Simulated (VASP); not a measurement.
SrSi3Au:

```
Au Sr Si
1.0
    -2.21381    2.21381    4.95485
     2.21381   -2.21381    4.95485
     2.21381    2.21381   -4.95485
Au Sr Si
1 1 3
Direct
  0.63324 0.63324 0.00000
  0.99907 0.99907 0.00000
  0.75583 0.25583 0.50000
  0.25583 0.75583 0.50000
  0.37854 0.37854 0.00000
```

The cell is a database's computed one.

Program: VASP 6.6.1. Alike in all runs: cell as given; cutoff (eV) 520. Hardware: 1 thread of Intel(R) Xeon(R) Platinum 8259CL CPU @ 2.50GHz (Skylake/Cascade Lake), on a shared host.

Task: Order these runs on this cell by their wall time, lowest first.
A. task band structure; level PBE; potentials or basis VASP PAW PBE potentials, release 64 (Au, Sr_sv, Si); spin SOC, no magnetisation; k mesh 7 × 7 × 7; smearing fermi-dirac 0.05 eV
B. task single point; level PBE; potentials or basis VASP PAW PBE potentials, release 64 (Au, Sr_sv, Si); spin off; k mesh 9 × 9 × 9; smearing gaussian 0.011 eV
C. task band structure; level LDA; potentials or basis VASP PAW LDA potentials, release 64 (Au, Sr_sv, Si); spin off; k mesh 9 × 9 × 9; smearing fermi-dirac 0.05 eV

Result: B (310 s), C (850 s), A (2600 s).
